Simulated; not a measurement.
# YbAg: one input, then a changed one

The cell is the one relaxed in the Materials Project (mp-2266), not relaxed further here; entries there can be hypothetical. The listed cell was then made from it by scaling, straining or moving an atom.

First run: DFT, LDA, PAW with the program's default frozen-core files, scalar-relativistic.

Command: `dft run input.yaml --threads 1 --pin off --max-ram 3072MiB --backend cpu --events-out ev --progress --plain --runs-dir out` The run took 7.6 s on 1 thread of Arm Neoverse V1, on a shared host.

```yaml
crystal:
  lattice:
    - [3.6131754094, 0.0, 0.0]
    - [0.0, 3.6131754094, 0.0]
    - [0.0, 0.0, 3.6131754094]
  atoms:
    - { symbol: Yb, position: [0.5, 0.5, 0.5] }
    - { symbol: Ag, position: [0.0, 0.0, 0.0] }
kpoints:
  mp_grid: { grid: [10, 10, 10] }
scf:
  occupations: { method: fermi_dirac, width: 0.05 }
hamiltonian:
  xc: lda
  pseudopotentials: { kind: paw }
output:
  forces: true
  stress: true
  eigenvalues: true
  efg: { contact_densities: true }
```

Result: converged; pressure -4.55 GPa; 8 SCF iterations.

Where the f shell is localised, expect the real compound to differ from this run without U.

Spin–orbit coupling is left out, though it moves levels of the heavy atoms by tenths of an eV or more.

A second input differs as follows:

```diff
@@ -11,4 +11,5 @@
 scf:
   occupations: { method: fermi_dirac, width: 0.05 }
+  max_iter: 100
 hamiltonian:
   xc: lda
@@ -19,3 +20,5 @@
   eigenvalues: true
   efg: { contact_densities: true }
+basis:
+  ecutrho_ratio: 2
```

Q: Does the change harm the result?

A: Not here: the run converged; energy at zero smearing +0.3 meV/atom from the first run; pressure -4.56 GPa; 8 SCF iterations, so the odd setting did no harm in this case.
